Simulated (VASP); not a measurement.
RbH: single point with LDA

RbH:

```
CELL_PARAMETERS angstrom
0.00000 2.89532 2.89532
2.89532 0.00000 2.89532
2.89532 2.89532 0.00000
ATOMIC_POSITIONS crystal
Rb 0.00000 0.00000 0.00000
H 0.50000 0.50000 0.50000
```

The cell isn't the ideal one: relaxed again under DFT LDA, scalar-relativistic, plane waves, PAW.

```json
{"Program": "VASP 6.6.1", "Task": "single point", "Functional": "LDA", "Potentials or basis": "VASP PAW LDA potentials, release 64 (Rb_sv, H)", "Cutoff": "520 eV", "k mesh": "8 × 8 × 8", "Occupations": "gaussian, width 0.02 eV", "Spin": "no spin polarisation", "Dipole correction": "no", "Further INCAR settings": "ALGO = Normal; EDIFF = 1e-06; NBANDS = 12"}
```

```json
{"Pressure": "0.0 GPa", "Band gap on the k mesh": "2.42 eV, direct"}
```

Levels at points of the mesh, in eV from the valence-band top:
| k point | band 3 | band 4 | band 5 | band 6 | band 7 | band 8 |
| --- | --- | --- | --- | --- | --- | --- |
| (0.00, 0.00, 0.00) | -9.94 | -9.94 | -2.31 | 6.63 | 6.63 | 6.63 |
| (0.50, 0.00, 0.00) | -10.02 | -10.02 | 0.00 | 2.42 | 6.01 | 6.01 |
| (0.50, 0.50, 0.00) | -10.18 | -10.18 | -1.08 | 4.03 | 5.46 | 9.25 |

It took 24 s on 1 thread of Intel(R) Xeon(R) Platinum 8375C CPU @ 2.90GHz (Ice Lake), with other jobs on the host, peak memory 0.15 GiB.

A k mesh can miss the band edges.
